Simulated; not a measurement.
Crystal: KZnF3.

```
CELL_PARAMETERS angstrom
4.05000 0.00000 0.00000
0.00000 4.05000 0.00000
0.00000 0.00000 4.05000
ATOMIC_POSITIONS crystal
Zn 0.50000 0.50000 0.50000
K 0.00000 0.00000 0.00000
F 0.50000 0.00000 0.50000
F 0.00000 0.50000 0.50000
F 0.50000 0.50000 0.00000
```

Base run:

* Program: an electronic-structure code
* Functional: PBEsol
* Potentials or basis: all-electron LAPW, scalar-relativistic
* Cutoff: 416 eV
* Density cutoff: 1663 eV
* Basis error allowed: 0.001 eV/atom
* k mesh: 7 × 7 × 7
* Occupations: fermi-dirac, width 0.05 eV
* Spin: no spin polarisation

Its results: band gap on the k mesh 3.84 eV, indirect (least direct gap 5.53 eV); pressure 0.1 GPa.

Problem. After a change of settings the same cell gave: band gap on the k mesh 3.75 eV, indirect (least direct gap 5.40 eV); pressure -4.8 GPa. Which change was it?
A. basis error allowed from 0.001 eV/atom to 0.002 eV/atom
B. functional from PBEsol to PBE; basis error allowed from 0.001 eV/atom to 0.002 eV/atom
C. functional from PBEsol to LDA; basis error allowed from 0.001 eV/atom to 0.002 eV/atom
D. functional from PBEsol to r2SCAN; basis error allowed from 0.001 eV/atom to 0.002 eV/atom

Solution. C.

Caveats: an odd mesh through Γ misses points on the zone boundary, where band edges often lie (some runs); the mesh misses the band edges, which the band path finds closer together (some runs).

Not every run made on this cell is shown here.

Wall times with 5 atoms in the input: PBEsol single point, 4.1 s; LDA band structure, 5.5 s; PBE band structure, 5.7 s; PBEsol band structure, 5.7 s; r2SCAN band structure, 6.6 s. They ran on 4 threads of Intel Xeon 6975P-C (Granite Rapids). Each time covers all that its run computed. The hosts were shared with other jobs. The program was a development build.
